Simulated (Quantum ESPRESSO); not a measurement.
A run of Quantum ESPRESSO 7.5 is set up as follows.

File pw.in:

```
&CONTROL
  calculation = 'scf'
  prefix = 'pwscf'
  outdir = './tmp'
  pseudo_dir = './pseudo'
  tprnfor = .true.
  tstress = .true.
  disk_io = 'low'
/
&SYSTEM
  ibrav = 0
  nat = 5
  ntyp = 3
  ecutwfc = 60
  ecutrho = 480
  nbnd = 27
  occupations = 'smearing'
  smearing = 'fd'
  degauss = 0.00367493
  nspin = 2
  starting_magnetization(1) = 0.0556
  starting_magnetization(2) = 0
  starting_magnetization(3) = 0
/
&ELECTRONS
  conv_thr = 1d-09
  electron_maxstep = 120
  mixing_beta = 0.3
/
ATOMIC_SPECIES
Ni    58.6934 ni_pbe_v1.4.uspp.F.UPF
O     15.9990 O.pbe-n-kjpaw_psl.0.1.UPF
H      1.0080 H.pbe-rrkjus_psl.1.0.0.UPF
CELL_PARAMETERS angstrom
   3.1268000000    0.0000000000    0.0000000000
  -1.5634000000    2.7078882326    0.0000000000
   0.0000000000    0.0000000000    4.6060000000
ATOMIC_POSITIONS crystal
Ni     0.0000000000    0.0000000000    0.0000000000
O      0.6666666667    0.3333333333    0.7847000000
O      0.3333333333    0.6666666667    0.2153000000
H      0.6666666667    0.3333333333    0.5463000000
H      0.3333333333    0.6666666667    0.4537000000
K_POINTS automatic
10 10 6 0 0 0
```

File pp_density.in:

```
&INPUTPP
  prefix = 'pwscf'
  outdir = './tmp'
  filplot = 'density.dat'
  plot_num = 0
/
&PLOT
  nfile = 1
  filepp(1) = 'density.dat'
  iflag = 3
  output_format = 6
  fileout = 'density.cube'
/
```

pp_potential.in

```
&INPUTPP
  prefix = 'pwscf'
  outdir = './tmp'
  filplot = 'potential.dat'
  plot_num = 11
/
&PLOT
  nfile = 1
  filepp(1) = 'potential.dat'
  iflag = 3
  output_format = 6
  fileout = 'potential.cube'
/
```

The input pp_spin.in:

```
&INPUTPP
  prefix = 'pwscf'
  outdir = './tmp'
  filplot = 'spin.dat'
  plot_num = 6
/
&PLOT
  nfile = 1
  filepp(1) = 'spin.dat'
  iflag = 3
  output_format = 6
  fileout = 'spin.cube'
/
```

Potentials or basis: SSSP 1.3 efficiency PBE.

The run is started by

```sh
$ OMP_NUM_THREADS=1 pw.x -in pw.in > pw.out
$ OMP_NUM_THREADS=1 pp.x -in pp_density.in > pp_density.out
$ OMP_NUM_THREADS=1 pp.x -in pp_potential.in > pp_potential.out
$ OMP_NUM_THREADS=1 pp.x -in pp_spin.in > pp_spin.out
```

Task: What does it give for the pressure?

Result: -8.0 GPa.

Task: Estimate the net moment.

Result: 0.00 μB per cell.

Task: What does it give for the band gap on the k mesh?

Result: None (metal or under the smearing width).

Stress tensor (GPa, compression positive):
```
  3.30   0.00   0.00
  0.00   3.30   0.00
  0.00   0.00 -30.45
```

Caveat: semilocal functionals often make such compounds metallic where correlation or magnetic order opens a gap, which also shifts bond lengths; forces of over 1 eV/Å show positions far from the minimum, so gaps and moduli don't describe the material at rest. With open d or f shells a metallic result of PBE can be an artefact of self-interaction; +U or a hybrid may open a gap.

Run time: the PBE single point behind this (5 atoms in its input) took 4.6 min on one thread of Arm Neoverse V1. The host was shared with other jobs.
